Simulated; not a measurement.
This script for a convergence test of the plane-wave cutoff of Cu, space group P-3m1 with the program, Python API holds a mistake.

`ecut_cu.py`:
```python
import csv

import dft as az


def main() -> None:
    structure = (
        az.Lattice.from_parameters(2.503658, 2.503658, 24.575589, alpha=90, beta=90, gamma=120)
        .space_group(164)
        .atom("Cu", (0.0, 0.0, 0.373764))
        .atom("Cu", (2 / 3, 1 / 3, 0.289614))
        .atom("Cu", (1 / 3, 2 / 3, 0.457991))
    )

    model = (
        structure.calculation()
        .functional("lda")
        .kpoints(10, 10, 1)
        .occupations("Fermi-Dirac", width=0.1)
        .scf(max_iterations=3)
    )

    rows = []
    for value in [250, 325, 400, 475, 550]:
        rep = model.basis(value).run().report
        rows.append((value, rep["free_energy_ev"] / len(rep["lattice"]["sites"]), rep["n_iterations"], rep["n_pw"]))

    with open("ecut.csv", "w", newline="") as handle:
        writer = csv.writer(handle)
        writer.writerow(["cutoff (eV)", "F/atom (eV)", "iterations", "plane waves"])
        writer.writerows([round(v, 5) if isinstance(v, float) else v for v in row] for row in rows)

    for row in rows[:-1]:
        shift = 1000 * (row[1] - rows[-1][1])
        print(f"{row[0]}: {shift:+.2f} meV/atom" + ("  (within 1 meV)" if abs(shift) < 1 else ""))


if __name__ == "__main__":
    main()
```

Running `python ecut_cu.py` prints:
```text
DeckWarning: basis.ecutwfc = 250 eV is below the records' recommended 420 eV, and the density's cutoff is lower with it unless basis.ecutrho_ratio is high enough to keep the records' density cutoff: compare with a run at a higher cutoff
Traceback (most recent call last):
  File "ecut_cu.py", line 39, in <module>
    main()
    ~~~~^^
  File "ecut_cu.py", line 25, in main
    rep = model.basis(value).run().report
          ~~~~~~~~~~~~~~~~~~~~~~^^
  ...
dft.NonConvergedError: did not converge after 3 iterations: onsite_residual = 1.83e0 (threshold 1.00e-7), under the density mixer `msr1`, which `scf.mixing.algorithm: auto` chose by the deck's other keys (type `scf.mixing.algorithm: msr1` to keep it); raise `scf.max_iter`, which need not help a stalled SCF, or adjust the mixing (`scf.mixing`) or, under a smearing, its width (`scf.occupations.width`, in either direction: another width is another result); this SCF holds its density and magnetisation to the symmetry operations that it keeps, and cannot end on a state that breaks one of them: if the state sought breaks one, re-run with `crystal.symmetry.detect: false`, without `crystal.symmetry.time_reversal: true`, on a non-collinear deck whose state breaks time reversal, with `crystal.symmetry.time_reversal: false` beside it (there exact exchange or a DFT+U term alone can polarise the run; a magnetic state wants starting moments), where the deck allows it (that run may end on another state, and need not converge either) — the other mixer that `auto` picks from is left to try (`scf.mixing.algorithm: broyden`); it can need more iterations, either can converge an SCF that the other [...]
```
(Warnings from the package without file and line, shortened; library frames cut from the traceback.)

Why does it end like this?

The fault: the SCF is allowed too few iterations. Mended:

```diff
--- before
+++ after
@@ -19,3 +19,2 @@
         .occupations("Fermi-Dirac", width=0.1)
-        .scf(max_iterations=3)
     )
```

With that change:

Running `python ecut_cu.py` prints:
```text
DeckWarning: basis.ecutwfc = 250 eV is below the records' recommended 420 eV, and the density's cutoff is lower with it unless basis.ecutrho_ratio is high enough to keep the records' density cutoff: compare with a run at a higher cutoff
DeckWarning: basis.ecutwfc = 325 eV is below the records' recommended 420 eV, and the density's cutoff is lower with it unless basis.ecutrho_ratio is high enough to keep the records' density cutoff: compare with a run at a higher cutoff
DeckWarning: basis.ecutwfc = 400 eV is below the records' recommended 420 eV, and the density's cutoff is lower with it unless basis.ecutrho_ratio is high enough to keep the records' density cutoff: compare with a run at a higher cutoff
250: +2597.88 meV/atom
325: +83.06 meV/atom
400: +2.34 meV/atom
475: +0.44 meV/atom  (within 1 meV)
```
(Warnings from the package without file and line.)

File `ecut.csv` afterwards:
```csv
cutoff (eV),F/atom (eV),iterations,plane waves
250,-6552.90785,11,1233
325,-6555.42268,10,1837
400,-6555.50339,10,2355
475,-6555.50529,10,3213
550,-6555.50573,10,3933
```

Notes:
- The cell holds layers, chains or clusters in vacuum, no bulk phase.
- For a metal this k-point mesh is coarse: on a finer one energies can move by several to tens of meV an atom and pressures by half a GPa or more, differences at one mesh by less.
- This isn't the structure that Cu takes at ambient conditions.
- Shifts are counted from the last row, which is itself no proven limit.
- Timing: 26 s on 1 thread of Arm Neoverse V2, on a shared host, peak memory 0.5 GiB.
